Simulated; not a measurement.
**SnSb: what symmetry allows forces and stress to be**

```xyz
2
Lattice="0.0017 3.0017 2.9667 3.0237 0.0017 2.9667 3.0253 3.0034 0.0000" Properties=species:S:1:pos:R:3 pbc="T T T"
Sn    0.0000    0.0000    0.2420
Sb    3.0253    3.0034    2.7248
```

The calculation used DFT PBE, scalar-relativistic, plane waves, PAW.

Cutoff 420 eV; k points 10×10×10 on the computed 2-atom cell (Γ-centred); Gaussian smearing, width 0.10 eV; no spin polarisation.

This distorted cell has space group C2, with 2 operations.

Problem. Without a calculation: in which directions can each atom feel a force?

Solution. A force must be left unchanged by every operation that keeps its atom in place, so it lies in the space that those operations leave fixed. Atoms that the group maps onto each other feel forces of one size.
```csv
atom,site symmetry,operations at the site,equivalent to atom,allowed force (Cartesian)
Sn1,2,2,1,"along (0.00, 0.00, 1.00)"
Sb2,2,2,2,"along (0.00, 0.00, 1.00)"
```

That leaves 2 independent force components of 6, tied by 1 condition that the forces sum to zero, so 1 remains. A relaxation in this cell that keeps the symmetry moves the atoms in these directions alone.

Problem. And the stress tensor?

Solution. It must be invariant under the point group, which leaves 4 independent components: yz, xz vanish.

Problem. Do the computed values obey this?

Solution. Yes. Forces (eV/Å):
```
Sn1  0.000  0.000 -3.965
Sb2  0.000  0.000  3.965
```

Stress (GPa, compression positive, xx yy zz yz xz xy): 1.79 2.27 35.08 0.00 0.00 -0.01. The program imposes the same operations on density, forces and stress, so this confirms the analysis and is no independent test of the calculation.

Run time: the PBE single point behind this (2 atoms in its input) took 47 s on one thread (processor not recorded). The command was `dft run input.yaml --threads 1 --pin off --max-ram 1331MiB --backend cpu --events-out ev --progress --plain --runs-dir out`. The program was a development build.
